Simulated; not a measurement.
A run of the program:

input.yaml

```yaml
crystal:
  lattice:
    - [4.9149661767, 0.0, 0.0]
    - [-2.4574830884, 4.2564855678, 0.0]
    - [0.0, 0.0, 5.43130114]
  atoms:
    - { symbol: Si, position: [0.46891141, 0.0, 0.3333333333] }
    - { symbol: Si, position: [0.0, 0.46891141, 0.6666666667] }
    - { symbol: Si, position: [0.53108859, 0.53108859, 0.0] }
    - { symbol: O, position: [0.85582882, 0.58660571, 0.8817756867] }
    - { symbol: O, position: [0.73077689, 0.14417118, 0.5484423533] }
    - { symbol: O, position: [0.41339429, 0.26922311, 0.21510902] }
    - { symbol: O, position: [0.14417118, 0.73077689, 0.4515576467] }
    - { symbol: O, position: [0.58660571, 0.85582882, 0.1182243133] }
    - { symbol: O, position: [0.26922311, 0.41339429, 0.78489098] }
hamiltonian:
  xc: r2scan
  pseudopotentials: { kind: paw }
kpoints:
  mp_grid: { grid: [6, 6, 5] }
scf:
  occupations: { method: fermi_dirac, width: 0.05 }
output:
  forces: true
  stress: true
  eigenvalues: true
relax:
  f_tol: 0.01
  max_steps: 40
  cell: { stress_tol: 0.05 }
```

Potentials or basis: built-in PAW.

Launch:

```bash
$ dft run input.yaml --threads 4 --pin off --max-ram 11264MiB --backend cpu --events-out ev --progress --plain --runs-dir out
```

Hardware: 4 threads of Arm Neoverse V2, with other jobs on the host.

Task: How long does it take, and how much memory?

Result: Run time: 22 s on 4 threads of Arm Neoverse V2 (shared host), peak memory 0.6 GiB. Counts: scf iterations 20, plane waves 2869, k points 27, bands 33, ion steps 4.
